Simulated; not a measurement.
A plane-wave DFT run (scalar-relativistic PAW potentials unless the input names others): input and command.

```yaml
crystal:
  lattice:
    - [3.3757553113, 0.059389513, 0.0125249908]
    - [1.6363869243, 2.9531885767, 0.0179715301]
    - [1.6607392896, 0.9930086871, 2.7668597795]
  atoms:
    - { symbol: Sc, position: [0.0, 0.0, 0.0] }
    - { symbol: H, position: [0.2499983728, 0.2499983728, 0.2499985631] }
    - { symbol: H, position: [0.7500016271, 0.7500016271, 0.7500014369] }
basis:
  ecutwfc: 420
  precision: f64
kpoints:
  mp_grid: { grid: [12, 12, 12] }
hamiltonian:
  xc: pbe
scf:
  occupations: { method: gaussian, width: 0.1 }
  eigensolver: { kind: davidson }
output:
  forces: true
  eigenvalues: true
  stress: true
```

```bash
dft run input.yaml --threads 2 --pin off --max-ram 5120MiB --backend cpu --events-out ev --progress --plain --runs-dir out
```

Abridged log:
```
Warning: 44 symmetry operations that the atoms keep within the bar at which the run's group was sought (crystal.symmetry.tolerance 1.0e-5, or twice it) were not taken beside the 4 unitary ones that the detection took (of a slab, those that keep its plane). ...
Pseudopotentials: kind: paw
Pseudopotential: Sc, paw, valence charge 11, recommended cutoff 420 eV (normal)
Pseudopotential: H, paw, valence charge 1, recommended cutoff 420 eV (normal)
Functional definition: PBE
Crystal: 3 atoms, lattice volume = 27.215 Å³
Basis set: ecut = 420 eV, 531 PW (Γ), exchange–correlation on 48×48×48 points (8 copies of the dense FFT grid, shifted against one another)
Bands: 11, of which v1, the nominal top of the filled ones, is band 7 counted from 1 (6 counted from 0)
Symmetry: 4 space group operations
Space group: C2/m (ITA 12), of the structure as read, at distance tolerance 1.5e-5 Å
k-points: 476 of 1728
Initial density: superposition of atomic densities (neutral atoms: chi_scale 0, normalization atom), corrected by the library's trained network
Initial wavefunctions: pseudopotential atomic-orbital guess
Functional: x = pbe(κ = 0.804, μ = 0.21951497), c = pbe(β = 0.06672455)
SCF iter   1: F=—  HF=-2169.579787 eV  |F-HF|=—  |Δ(HF+E_count)|=         —  Δρ=4.43e-4  dr2=2.17e-5  ethr=1.77e-3  ⟨swp⟩=5.0  Hψ=20399  notcnv=0
SCF iter   2: F=—  HF=-2169.580161 eV  |F-HF|=—  |Δ(HF+E_count)|=   3.74e-4  Δρ=2.17e-4  dr2=3.23e-6  ethr=1.67e-7  ⟨swp⟩=4.5  Hψ=14167  notcnv=0
SCF iter   3: F=—  HF=-2169.580227 eV  |F-HF|=—  |Δ(HF+E_count)|=   6.67e-5  Δρ=7.23e-5  dr2=5.31e-7  ethr=2.49e-8  ⟨swp⟩=3.3  Hψ=10486  notcnv=0
automatic band count: iteration 3 solves 9 bands in place of 11: the levels show a gap, and the empty bands left out lie too high to hold charge; the band table lists the bands solved (type scf.n_extra_bands for more)
SCF iter   4: F=-2169.580233 eV  HF=-2169.580233 eV  |F-HF|=2.92e-8  |Δ(HF+E_count)|=   5.51e-6  Δρ=1.05e-5  dr2=8.05e-9  ethr=6.99e-11  ⟨swp⟩=3.8  Hψ=17865  notcnv=0
SCF iter   5: F=-2169.580233 eV  HF=-2169.580233 eV  |F-HF|=4.29e-10  |Δ(HF+E_count)|=   3.17e-8  Δρ=1.96e-6  dr2=5.76e-10  ethr=6.19e-11  ⟨swp⟩=3.6  Hψ=10809  notcnv=0
SCF iter   6: F=-2169.580233 eV  HF=-2169.580233 eV  |F-HF|=6.37e-12  |Δ(HF+E_count)|=  6.42e-10  Δρ=1.83e-7  dr2=1.02e-11  ethr=4.43e-12  ⟨swp⟩=3.8  Hψ=10164  notcnv=0
SCF 1 converged in 6 iterations: F = -2169.580233 eV  dr2 = 1.02e-11
  Residual-converged pass: ⟨swp⟩=2.0  Hψ=5665  notcnv=0  max |occ|·‖R‖ = 6.6e-6 eV (tolerance 6.7e-6 eV) dr2=1.40e-11  dr2_onsite=1.62e-12  max |Δocc| = 8.0e-11
SCF converged after 6 iterations
Free energy (F): -2169.580233 eV
Harris-Foulkes:  -2169.580233 eV  (|F-HF|=6.37e-12)
Internal energy: -2169.577748 eV  (E = F + TS)
E sigma→0 (E₀):  -2169.578990 eV
Entropy (-TS):   -0.002485 eV (-0.828 meV/atom)
Fermi energy:    9.251056 eV
--- Forces (eV/Å), atoms counted from 1 ---
  atom   1  Sc     0.00000000     0.00000000     0.00000000
  atom   2  H      0.00003104     0.00001863     0.00001184
  atom   3  H     -0.00003104    -0.00001863    -0.00001184
--- Stress (GPa, compression-positive) ---
        0.019094       0.000287      -0.001068
        0.000287       0.018794      -0.000643
       -0.001068      -0.000643       0.019189
  P = ⅓ Tr σ = 0.0190 GPa (0.190 kbar)
```

Apart from outputs, empty bands and the relaxation, which only the reference makes, the input differs from a reference run on usual settings in scf.eigensolver.kind: not typed → "davidson"; basis.precision: not typed → "f64". The reference, at the same geometry, ended its own course with pressure 0.02 GPa, largest force 0.000 eV/Å, no gap on the mesh. This run converged in 6 SCF iterations with an energy at zero smearing within 0.01 meV/atom of the reference's, pressure 0.02 GPa, largest force 0.000 eV/Å, no gap on the mesh.

Time: 5.4 s on 2 threads of Arm Neoverse V1, on a shared host, peak memory 0.37 GiB.